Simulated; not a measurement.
HfTa: convergence with ecutrho ratio

Input of the first run (ecutrho ratio 4); the others differ in this setting and in those tied to it:

input.yaml

```yaml
crystal:
  lattice:
    - [1.712747, -2.399601, 0.0]
    - [1.712747, 2.399601, 0.0]
    - [0.0, 0.0, 4.847555]
  atoms:
    - { symbol: Ta, position: [0.499931, 0.494621, 0.489277] }
    - { symbol: Hf, position: [-0.00319, -0.00729, -0.00367] }
hamiltonian:
  xc: r2scan
  pseudopotentials: { kind: nc, accuracy: standard }
kpoints:
  mp_grid: { grid: [7, 7, 4] }
scf:
  occupations: { method: fermi_dirac, width: 0.05 }
output:
  forces: true
  stress: true
  eigenvalues: true
basis:
  ecutrho_ratio: 4
```

Potentials or basis: PseudoDojo standard (PBE files).

Run with:

```bash
$ dft run input.yaml --threads 2 --pin off --max-ram 5632MiB --backend cpu --events-out ev --progress --plain --runs-dir out
```

The cell isn't the ideal one: atoms moved at random, drawn with an rms of 0.05 Å.

The cell comes from a database or a generator and needn't be the stable form of this composition.

Hardware: 2 threads of Arm Neoverse V2, with other jobs on the host.

```csv
ecutrho ratio,"energy less the tightest run, at zero smearing (meV/atom)",SCF cycles,CPU time (s),peak memory (GiB)
4,0.00,8,34,0.49
5,0.00,8,36,0.54
6,0.00,8,38,0.62
8,0.00,8,39,0.73
10,0.00,8,43,0.9
12,0.00,8,46,1
```

Against the tightest run, the energy stays within 1 meV/atom from 4 on. The tightest run that finished is the yardstick and may itself not be fully converged.

Caveat, for the tightest run too: the meta-GGA runs on potentials made for a GGA. The run has no spin-orbit coupling, so splittings on Hf, Ta are missing.
